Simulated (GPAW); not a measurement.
Here is a GPAW 26.7.0 calculation.

The input run.py:

```python
from ase import Atoms
from ase.dft.bandgap import bandgap
from ase.io import write
from gpaw import GPAW, PW

atoms = Atoms(['Ca', 'C', 'C'],
              cell=[[-1.9342985994, 1.9342985994, 3.2021112425],
                    [1.9342985994, -1.9342985994, 3.2021112425],
                    [1.9342985994, 1.9342985994, -3.2021112425]],
              scaled_positions=[[0.0, 0.0, 0.0],
                                [0.40210728, 0.40210728, 0.0],
                                [0.59789272, 0.59789272, 0.0]],
              pbc=True)

calc = GPAW(mode=PW(800),
            xc='TB09',
            kpts={'size': (6, 6, 6), 'gamma': True},
            occupations={'name': 'fermi-dirac', 'width': 0.05},
            nbands=19,
            convergence={'density': 1e-05, 'energy': 1e-05},
            eigensolver='cg',
            maxiter=150,
            txt='gpaw.txt')
atoms.calc = calc
energy = atoms.get_potential_energy()
calc.write('gs.gpw')
write('result.traj', atoms)
print('Fermi level:', round(calc.get_fermi_level(), 4), 'eV')
print(f'Gap: {bandgap(calc)[0]:.4f} eV, direct: {bandgap(calc, direct=True)[0]:.4f} eV')
```

Potentials or basis: GPAW PAW data sets for LDA (gpaw-data 1.2.1), pw.

Command:

```bash
$ OMP_NUM_THREADS=1 python run.py
```

Question: Predict the band gap on the k mesh.

Answer: 2.70 eV, indirect (least direct gap 3.48 eV).

Caveat: a model potential gives levels but no total energy. A k mesh can miss the band edges.

Time and hardware: the TB-mBJ single point behind this (3 atoms in its input) took 77 s on one thread of Arm Neoverse V2. The host was shared with other jobs, which can slow a run.
